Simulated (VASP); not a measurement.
Runs of VASP 6.6.1 on BiTeBr. Symmetry: P3m1, No. 156, trigonal system. Conventional cell: a = 4.310 Å, b = 4.310 Å, c = 6.808 Å, α = 90.00°, β = 90.00°, γ = 120.00°. Around Bi (site symmetry 3m) lie 3 Te at 3.03 Å and 3 Br at 3.11 Å. Te (site symmetry 3m) is surrounded by 3 Bi at 3.03 Å. Around Br (site symmetry 3m) lie 3 Bi at 3.11 Å. The cell is a database's computed one.

| task | level | potentials or basis | cell | cutoff (eV) | by perturbation theory | gap on the mesh (eV) |
| --- | --- | --- | --- | --- | --- | --- |
| Born charges and dielectric tensor | PBE | VASP PAW PBE potentials, release 64 (Bi_d, Te, Br) | as given | 520 | - | 1.28 |
| band structure | r2SCAN | VASP PAW PBE potentials, release 64 (Bi_d, Te, Br) | as given | 520 | - | (a) |
| band structure | PBEsol | VASP PAW PBE potentials, release 64 (Bi_d, Te, Br) | as given | 520 | - | 1.21 |
| band structure | PBE | VASP PAW PBE potentials, release 64 (Bi_d, Te, Br) | as given | 520 | - | 1.28 |
| band structure | LDA | VASP PAW LDA potentials, release 64 (Bi_d, Te, Br) | as given | 520 | - | 1.14 |

Alike in all rows: no spin polarisation; k mesh 8 × 8 × 4; smearing gaussian 0.02 eV.

Task: Fill in the values left out.

Result: (a) 1.56.

Caveats: spin-orbit coupling is left out, which as a rule narrows the gap of such compounds by several tenths of an eV.

A k mesh can miss the band edges, and the runs leave out spin-orbit coupling on Bi, Br, Te.

Run times: 5 timed runs behind this (inputs of 3 atoms) needed 80 s to 6.8 min of wall time each (median 85 s), on 1 to 4 MPI ranks of Intel Xeon 6975P-C (Granite Rapids). Of these: PBEsol band structure, 80 s on one MPI rank; LDA band structure, 81 s on one MPI rank; PBE band structure, 85 s on one MPI rank; r2SCAN band structure, 6 min on one MPI rank. This isn't a like-for-like benchmark. The hosts were shared, so the times are rough.
